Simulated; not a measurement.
## LaCuS2 — ⁶³Cu NMR of the central transition

Cell: a computed structure from the Materials Project (it need not be an observed phase), atoms as given.

Space group P2_1/c (No. 14); a = 6.5934, b = 7.2991, c = 6.9393 Å, β = 97.93°.

```csv
site,Wyckoff,site symmetry,x,y,z
La,4e,1,0.1887,0.0531,0.8001
Cu,4e,1,0.5695,0.3359,0.0464
S9,4e,1,0.9067,0.2740,0.0010
S13,4e,1,0.5865,0.8838,0.7760
```

One atom of each set is listed.

All values are calculated (DFT, PBE, plane waves and PAW, scalar-relativistic, 420 eV cutoff, Γ-centred 5×4×4 k-points, Fermi–Dirac smearing 0.02 eV), not measured.

⁶³Cu has I = 3/2 and Q = -220.0 mb (Pyykkö 2018); at 16.4 T its Larmor frequency is ν₀ = 185.3 MHz. Only the quadrupole interaction is simulated: positions count from each site's isotropic chemical shift, and shift anisotropy, dipolar and J coupling are left out.

Problem. Simulate the second-order pattern (static powder, Gaussian broadening 4 kHz) of site Cu (4 S at 2.33–2.59 Å; also 1 Cu at 2.61 Å).

Solution. The calculation gives C_Q = -11.1 MHz and η = 0.30, so ν_Q = 5.57 MHz and the centre of gravity lies at -93.1 ppm (-17.2 kHz).

offset (kHz), height and a bar:
```
    -78.7          0 
    -73.4         18 #####
    -68.1         50 ###############
    -62.7         55 #################
    -57.4         60 ##################
    -52.0         66 ####################
    -46.7         76 #######################
    -41.3        100 ##############################
    -36.0         96 #############################
    -30.6         76 #######################
    -25.3         68 ####################
    -20.0         64 ###################
    -14.6         62 ##################
     -9.3         60 ##################
     -3.9         60 ##################
      1.4         54 ################
      6.8         50 ###############
     12.1         55 #################
     17.4         66 ####################
     22.8         97 #############################
     28.1         84 #########################
     33.5         53 ################
     38.8         18 #####
     44.2          0
```

Run time: the run behind this (16 atoms in its input) needed 37 s of wall time on one thread of AMD EPYC 9R45 (Zen 5). Command: `dft run input.yaml --threads 1 --pin off --max-ram 2560MiB --backend cpu --events-out ev --progress --plain --runs-dir out`. The host was shared, so the time is rough. The program was a development build.
